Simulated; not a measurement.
**Structure relaxation of Nb3I8**

Level of theory: DFT PBE, scalar-relativistic, plane waves, PAW. Cutoff 420 eV, Γ-centred k mesh, Gaussian smearing, no spin polarisation in the final step.

The start is a database structure of Nb3I8, space group R-3m (No. 166).

```
Nb I
1.0
     3.84941    2.22246   14.41273
    -3.84941    2.22246   14.41273
     0.00000   -4.44492   14.41273
Nb I
6 16
Direct
  0.45449 0.84301 0.45449
  0.54551 0.15699 0.54551
  0.84301 0.45449 0.45449
  0.54551 0.54551 0.15699
  0.15699 0.54551 0.54551
  0.45449 0.45449 0.84301
  0.29423 0.79118 0.29423
  0.88308 0.88308 0.37503
  0.11692 0.62497 0.11692
  0.62497 0.11692 0.11692
  0.63382 0.63382 0.63382
  0.70577 0.20882 0.70577
  0.70577 0.70577 0.20882
  0.36618 0.36618 0.36618
  0.88308 0.37503 0.88308
  0.37503 0.88308 0.88308
  0.20882 0.70577 0.70577
  0.11692 0.11692 0.62497
  0.79118 0.29423 0.29423
  0.29423 0.29423 0.79118
  0.21642 0.21642 0.21642
  0.78358 0.78358 0.78358
```

Steps on the 6×6×6 mesh (22 atoms). 4 of 7 steps are shown, and the free energy counts from the last. Trial steps that were taken back and renewals of the plane-wave basis can be among the rows.

| step | ΔF (meV/atom) | V (Å³/atom) | P (GPa) | largest force component (eV/Å) |
| --- | --- | --- | --- | --- |
| 1 | 2.5 | 33.63 | -0.09 | 0.158 |
| 2 | 1.5 | 34.75 | 0.05 | 0.214 |
| 3 | 0.2 | 34.52 | 0.09 | 0.032 |
| 7 | 0.0 | 34.88 | 0.00 | 0.002 |

A final relaxation ran on a 6×6×6 mesh. The relaxed crystal, R-3m (No. 166):

Space group R-3m:H (No. 166). a = 7.686 Å, b = 7.686 Å, c = 44.997 Å, α = 90.00°, β = 90.00°, γ = 120.00°
| atom | site | symmetry | x | y | z |
| --- | --- | --- | --- | --- | --- |
| Nb | 18h | .m | 0.5360 | 0.4640 | 0.9160 |
| I | 18h | .m | 0.5014 | 0.4986 | 0.7929 |
| I | 18h | .m | 0.1689 | 0.3378 | 0.7165 |
| I | 6c | 3m | 0.6667 | 0.3333 | 0.9636 |
| I | 6c | 3m | 0.3333 | 0.6667 | 0.8838 |

| Item | Value |
| --- | --- |
| Volume per atom | 34.9 Å³ |
| Density | 5.6 g/cm³ |
| Energy over the elements | -0.532 eV/atom |
| Gap on the 6×6×6 mesh | 0.06 eV |

Formation energies are uncorrected and refer to the elements' standard structures at the same level.

The final run used a 6×6×6 mesh on its 22-atom cell and 0.01 eV smearing. No dispersion correction is applied, so the spacing between layers, chains or molecules is poorly fixed, and with it the volume and density. Spin–orbit coupling is left out.

Symmetry constrained the relaxation, so the result can be a saddle point.

Cost: 2 runs of about 41 core-minutes in all, on Intel Xeon Platinum 8488C (Sapphire Rapids) (shared hosts).